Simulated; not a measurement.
LaP:

```
La P
1.0
     0.00000    3.01250    3.01250
     3.01250    0.00000    3.01250
     3.01250    3.01250    0.00000
La P
1 1
Direct
  0.00000 0.00000 0.00000
  0.50000 0.50000 0.50000
```

* Program: an electronic-structure code
* Task: relaxation of cell and atoms
* Functional: RPBE
* Potentials or basis: built-in PAW
* Cutoff: 420 eV (not typed: the program's choice for these potentials)
* k mesh: 8 × 8 × 8
* Occupations: fermi-dirac, width 0.05 eV
* Spin: no spin polarisation

At the start: volume 27.34 Å³/atom.

Task: Where does the relaxation end?

Result: It ends after 5 steps and the volume is 28.40 Å³/atom (+3.9 %); space group Fm-3m (No. 225, to 0.05 Å).

Step by step:
```
step  energy change (eV)  largest force (eV/Å)  volume (Å³)
   1              0.0000                0.0000        54.68
   2             -0.0002                0.0000        59.01
   3             -0.0175                0.0000        56.91
   4             -0.0176                0.0000        56.79
   5             -0.0177                0.0000        56.79
```

Final structure:
```
La P
1.0
     0.00000    3.05082    3.05082
     3.05082    0.00000    3.05082
     3.05082    3.05082    0.00000
La P
1 1
Direct
  0.00000 0.00000 0.00000
  0.50000 0.50000 0.50000
```

Caveat: the plane-wave basis is chosen anew once the cell has moved, so the energies of steps on either side of that aren't comparable; the PAW data sets come from PBE, with cores solved anew for the run's functional, which leaves a small shift of forces and pressure.

The RPBE cell relaxation behind this (2 atoms in its input) took 4.4 s of wall time on 2 threads of Intel Xeon Platinum 8259CL (Skylake/Cascade Lake), with a peak memory of 0.41 GiB. The command was `dft run input.yaml --threads 2 --pin off --max-ram 5632MiB --backend cpu --events-out ev --progress --plain --runs-dir out`. The host was shared with other jobs. The program was a development build.
